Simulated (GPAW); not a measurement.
Here is a GPAW 26.7.0 calculation.

The input run.py:

```python
from ase import Atoms
from ase.dft.bandgap import bandgap
from ase.io import write
from ase.units import GPa
from gpaw import GPAW, PW

atoms = Atoms(['Rh', 'Rh', 'Nb', 'Nb'],
              cell=[[4.51, 0.0, 0.0],
                    [0.0, 2.813, 0.0],
                    [0.0, 0.0, 4.808]],
              scaled_positions=[[0.75, 0.5, 0.328],
                                [0.25, 0.5, 0.672],
                                [0.75, 0.0, 0.818],
                                [0.25, 0.0, 0.182]],
              pbc=True)

calc = GPAW(mode=PW(600),
            xc='LDA',
            kpts={'size': (4, 6, 4), 'gamma': True},
            occupations={'name': 'fermi-dirac', 'width': 0.05},
            nbands=49,
            convergence={'density': 1e-05, 'energy': 1e-05},
            maxiter=150,
            txt='gpaw.txt')
atoms.calc = calc
energy = atoms.get_potential_energy()
forces = atoms.get_forces()
stress = atoms.get_stress()
calc.write('gs.gpw')
write('result.traj', atoms)
print(f'Energy: {energy:.6f} eV')
print('Forces (eV/A):')
print(forces.round(4))
print('Stress (GPa):', (stress / GPa).round(3))
print('Fermi level:', round(calc.get_fermi_level(), 4), 'eV')
print(f'Gap: {bandgap(calc)[0]:.4f} eV, direct: {bandgap(calc, direct=True)[0]:.4f} eV')

path = atoms.cell.bandpath('GXSYGZURTZ,YT,UX,SR', npoints=100, eps=1e-4)
bs_calc = calc.fixed_density(kpts=path, symmetry='off', nbands=68,
                             convergence={'bands': 'CBM+6.0', 'eigenstates': 1e-6}, txt='bands.txt')
bs = bs_calc.band_structure()
bs.write('bs.json')
print(f'Gap on the path: {bandgap(bs_calc)[0]:.4f} eV')
```

Potentials or basis: the program's PAW data sets (release 1.2.1) made for this functional, pw.

Command:

```console
$ OMP_NUM_THREADS=1 python run.py
```

(1) What does it give for the largest force?

(2) What does it give for the pressure?

(3) What does it give for the band gap along the path?

Answers

(1) 0.652 eV/Å.

(2) -3.8 GPa.

(3) none (metal or under the smearing width).

Caveat: the k mesh is coarse (spacing up to 0.37 Å⁻¹), so the values aren't converged.

The LDA band structure behind this (4 atoms in its input) took 4.1 min of wall time on one thread of Arm Neoverse V1. The host was shared with other jobs.
